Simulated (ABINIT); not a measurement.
Runs of ABINIT 10.8.3 (patched build) on MgSe. The structure is cubic, space group Fm-3m (No. 225). The conventional cell has a = 5.451 Å, b = 5.451 Å, c = 5.451 Å, α = 90.00°, β = 90.00°, γ = 90.00°. Around Se (site symmetry m-3m) lie 6 Mg at 2.73 Å. Around Mg (site symmetry m-3m) lie 6 Se at 2.73 Å. 

| task | level | potentials or basis | k mesh | cutoff (eV) | smearing | fine-grid cutoff | most SCF steps | gap on the mesh (eV) | pressure (GPa) |
| --- | --- | --- | --- | --- | --- | --- | --- | --- | --- |
| band structure | TB-mBJ | JTH PAW LDA v2.0 | 8 × 8 × 8 | 626 | fermi-dirac 0.05 eV | 1224.51 eV | - | 2.89 | - |
| band structure | r2SCAN | JTH PAW PBE v2.0 | 8 × 8 × 8 | 626 | fermi-dirac 0.05 eV | 1224.51 eV | - | 2.49 | (b) |
| single point | PBE | SG15 NC PBE v1.2 | 6 × 6 × 6 | 871 | fixed | - | - | 1.79 | 1.9 |
| single point | PBE0 | SG15 NC PBE v1.2 | 6 × 6 × 6 | 871 | fixed | - | 60 | 3.30 | (a) |

Alike in all rows: no spin polarisation; cell as given.

Problem. Fill in the values left out.

Solution. (a) 0.7; (b) 0.8.

Caveats: the PAW data sets were made with another functional, which shifts forces and pressure a little (some runs); the constant c of TB-mBJ comes from the pseudo density here, which moves gaps by up to 0.3 eV between sets of potentials (some runs); the potentials were made for another functional, which shifts forces and pressure (some runs).

A k mesh can miss the band edges, and the runs leave out spin-orbit coupling on Se.

Wall times with 2 atoms in the input: PBE single point, 2 s on 8 MPI ranks; r2SCAN band structure, 2.5 min on one thread; TB-mBJ band structure, 4.2 min on one thread; PBE0 single point, 21 min on 8 MPI ranks. They ran on Arm Neoverse V2 or Intel Xeon Platinum 8488C (Sapphire Rapids). Launch command of the longest: `mpirun --bind-to none -np 8 abinit run.abi > log 2>&1`. Each time covers all that its run computed. The hosts were shared with other jobs.
